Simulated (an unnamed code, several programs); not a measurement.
An 8-atom cell of CsI (Fm-3m) from a materials database, relaxed with PBE in the unnamed code (plane waves, PAW): it is cubic, Fm-3m (No. 225); conventional cell a = 7.856 Å, 60.60 Å³ an atom. Cs has 6 I at 3.93 Å; I has 6 Cs at 3.93 Å. The cell was then scaled with its shape and fractional coordinates held. Calculated for a static, non-magnetic cell.

```
V (Å³/atom)  E (meV/atom)
     56.965          6.37
     60.601          0.00
     62.419          1.32
     64.237          4.99
```

**Question.** Pass a cubic E = c₀ + c₁u + c₂u² + c₃u³, with u = V − 61.056 Å³, through these points.

**Answer.** c₀ = 0.08, c₁ = +0.372, c₂ = 0.411, c₃ = -0.0136 (meV and Å³).

**Question.** Where is the minimum, and what bulk modulus follows?

**Answer.** dE/du = 0 at u = -0.443, so V₀ = 60.61 Å³. B = V₀ d²E/dV² = 60.61 × (2c₂ + 6c₃u) = 60.61 × 0.858 = 52 meV/Å³, and 1 meV/Å³ is 0.16022 GPa: 8 GPa. A third-order Birch-Murnaghan fit to all five points gives 60.60 Å³ and 8 GPa.

**Question.** Predict the energy and the pressure at the withheld volume, 58.783 Å³.

**Answer.** With u = -2.273: E ≈ 1.52 meV and P = −dE/dV ≈ +0.27 GPa. The run gives 1.49 meV and, from its stress, +0.27 GPa.

Cost: 5 of the runs behind this (PBE single point; inputs of 8 atoms) took 13 s of wall time each, on 2 threads of Arm Neoverse V2. Launch command: `dft run input.yaml --threads 2 --pin off --max-ram 3686MiB --backend cpu --events-out ev --progress --plain --runs-dir out`. The hosts were shared, and the unnamed code was a development build.
